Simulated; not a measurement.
TiSe2: equation of state with PBEsol

The system is TiSe2.

```
Se Ti
1.0
     3.53600    0.00000    0.00000
    -1.76800    3.06227    0.00000
     0.00000    0.00000    6.00400
Se Ti
2 1
Direct
  0.66667 0.33333 0.74480
  0.33333 0.66667 0.25520
  0.00000 0.00000 0.00000
```

```json
{"Program": "unnamed code", "Task": "equation of state", "Functional": "PBEsol", "Potentials or basis": "all-electron LAPW, scalar-relativistic", "Basis error allowed": "0.002 eV/atom", "k mesh": "9 × 9 × 5", "Occupations": "fermi-dirac, width 0.05 eV", "Spin": "no spin polarisation"}
```

```yaml
Equilibrium_volume: 21.07 Å³/atom
Bulk_modulus_at_fixed_shape_and_positions: 89 GPa
Pressure_derivative_of_the_bulk_modulus: 4.3
```

Energy against volume, from the lowest point:
| volume (Å³/atom) | energy (meV/atom) |
| --- | --- |
| 20.371 | 6.51 |
| 20.804 | 0.62 |
| 21.237 | 0.00 |
| 21.671 | 4.10 |
| 22.104 | 12.49 |
| 22.538 | 24.66 |
| 22.971 | 40.27 |

All runs of the series together: 28 s on 2 threads of AMD EPYC 9R45 96-Core Processor (Zen 5) (shared host).

Caveat: the cell was scaled at fixed shape and fractional positions, which overstates the stiffness of a crystal with free parameters, most of all of layers and chains; this functional lacks dispersion, which binds the layers, so the pressure and a relaxed spacing across them are unreliable.
